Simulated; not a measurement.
LaCuSeO (started from an entry of an open crystallographic database) was relaxed with 4 functionals, cell and atoms free, the symmetry of the start kept (meshes: PBE 6×6×4, r2SCAN 6×6×4, PBEsol 6×6×4, LDA 6×6×4). Calculated for a static, non-magnetic cell.

The r2SCAN result:
```
La Cu Se O
1.0
     4.05708    0.00000    0.00000
     0.00000    4.05708    0.00000
     0.00000    0.00000    8.81675
La Cu Se O
2 2 2 2
Direct
  0.50000 0.00000 0.14033
  0.00000 0.50000 0.85967
  0.50000 0.50000 0.50000
  0.00000 0.00000 0.50000
  0.50000 0.00000 0.66691
  0.00000 0.50000 0.33309
  0.50000 0.50000 0.00000
  0.00000 0.00000 0.00000
```

It is tetragonal, P4/nmm (No. 129); conventional cell a = 4.057 Å, c = 8.817 Å, 18.14 Å³ an atom. La is surrounded by 4 O at 2.38 Å; Cu is surrounded by 4 Se at 2.51 Å; Se is surrounded by 4 Cu at 2.51 Å; O is surrounded by 4 La at 2.38 Å.

Problem. Order the functionals by the relaxed volume, smallest first.
A. PBE
B. PBEsol
C. LDA
D. r2SCAN

Solution. C (16.90 Å³/atom), B (17.41 Å³/atom), D (18.14 Å³/atom), A (18.37 Å³/atom).

Problem. What lattice does PBEsol give?

Solution. a = 4.016 Å, c = 8.638 Å; the volume differs by -4.0 % from r2SCAN's. La has 4 O at 2.36 Å; Cu has 4 Se at 2.48 Å; Se has 4 Cu at 2.48 Å (further sites aren't listed).

Problem. How does the cell change with LDA?

Solution. a = 3.980 Å, c = 8.535 Å; the volume differs by -6.9 % from r2SCAN's. La is surrounded by 4 O at 2.34 Å; Cu is surrounded by 4 Se at 2.45 Å; Se is surrounded by 4 Cu at 2.45 Å (further sites aren't listed).

Problem. Held at the r2SCAN cell, what mean stress do LDA and PBE find, and does its sign point to their own minimum?

Solution. Yes. LDA -6.31 GPa, and its relaxed volume is -6.9 % from r2SCAN's; PBE +1.32 GPa, and its relaxed volume is +1.3 % from r2SCAN's. Compression counts positive, so a positive stress asks for a larger cell.

Wall-clock times with 8 atoms in the input: LDA single point, 7.8 s; PBE band structure, 11 s; PBE relaxation, 37 s; PBEsol relaxation, 49 s; LDA relaxation, 59 s; r2SCAN relaxation, 70 s. They ran on 4 threads of Arm Neoverse V1. Launch command: `dft run input.yaml --threads 4 --pin off --max-ram 7372MiB --backend cpu --events-out ev --progress --plain --runs-dir out`. Each time covers all that its run computed. The hosts were shared, and the program was a development build.
